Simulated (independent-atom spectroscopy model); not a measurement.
# Electron backscattering and penetration of KDyO₂

Material: KDyO₂, density 6.062 g/cm³ (from a DFT-relaxed cell). Simulated by single-scattering Monte Carlo in a thick homogeneous target (6000 tracks per energy, so values carry statistical noise): Dirac partial-wave elastic cross sections of free atoms and continuous slowing down by the Joy-Luo formula, without straggling or secondary electrons. Tracks are followed down to 3 % of the beam energy or 100 eV, whichever is larger.

Input settings:

```yaml
task: "sem"
elements: ["K", "Dy", "O"]
counts: [1, 1, 2]
density: 6.062   # g/cm^3
beam_energy: [2, 25, 30]   # keV
tilt: 0   # deg
```

Beam tilt 0° from the normal.

```
beam (keV)  backscatter coefficient  mean exit energy / beam energy  depth holding 99 % of tracks (nm)  median deposition depth (nm)  radius holding 90 % of exits (nm)
         2                     0.32                            0.70                                 49                            15                                 22
        25                     0.37                            0.73                               2200                           670                               1200
        30                     0.38                            0.74                               3000                           900                               1600
```

Run: 1.8 s of CPU time on 1 thread of Intel(R) Xeon(R) Processor @ 2.60GHz (shared host), peak memory 0.87 GiB.
